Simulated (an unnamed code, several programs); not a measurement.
A 10-atom cell of Sr2ZnWO6 started from a crystallographic database, relaxed with r2SCAN in the unnamed code (plane waves, PAW): it is cubic, Fm-3m (No. 225); conventional cell a = 7.944 Å, 12.53 Å³ an atom. Sr has 12 O at 2.81 Å; Zn has 6 O at 2.06 Å; W has 6 O at 1.91 Å; O has 1 W at 1.91 Å and 1 Zn at 2.06 Å and 4 Sr at 2.81 Å. The cell was then scaled with its shape and fractional coordinates held, which makes it stiffer than a relaxed compression. The values are computed, spin-unpolarised, and not measurements.

```tsv
V (Å³/atom)	E (meV/atom)
11.781	29.51
12.533	0.00
12.909	6.22
13.285	23.66
```

Task: Pass a cubic E = c₀ + c₁u + c₂u² + c₃u³, with u = V − 12.627 Å³, through these points.

Result: c₀ = 0.39, c₁ = +8.451, c₂ = 45.179, c₃ = -6.4980 (meV and Å³).

Task: Where is the minimum, and what bulk modulus follows?

Result: dE/du = 0 at u = -0.092, so V₀ = 12.54 Å³. B = V₀ d²E/dV² = 12.54 × (2c₂ + 6c₃u) = 12.54 × 93.933 = 1177 meV/Å³, and 1 meV/Å³ is 0.16022 GPa: 189 GPa. A third-order Birch-Murnaghan fit to all five points gives 12.53 Å³ and 187 GPa.

Task: Predict the energy and the pressure at the withheld volume, 12.157 Å³.

Result: With u = -0.470: E ≈ 7.07 meV and P = −dE/dV ≈ +6.14 GPa. The run gives 6.99 meV and, from its stress, +6.11 GPa.

Run times: 5 of the runs behind this (r2SCAN single point; inputs of 10 atoms) took 4 to 4.8 s of wall time each (median 4 s), on 2 threads of Intel Xeon 6975P-C (Granite Rapids). Launch command: `dft run input.yaml --threads 2 --pin off --max-ram 3686MiB --backend cpu --events-out ev --progress --plain --runs-dir out`. The hosts were shared, and the unnamed code was a development build.
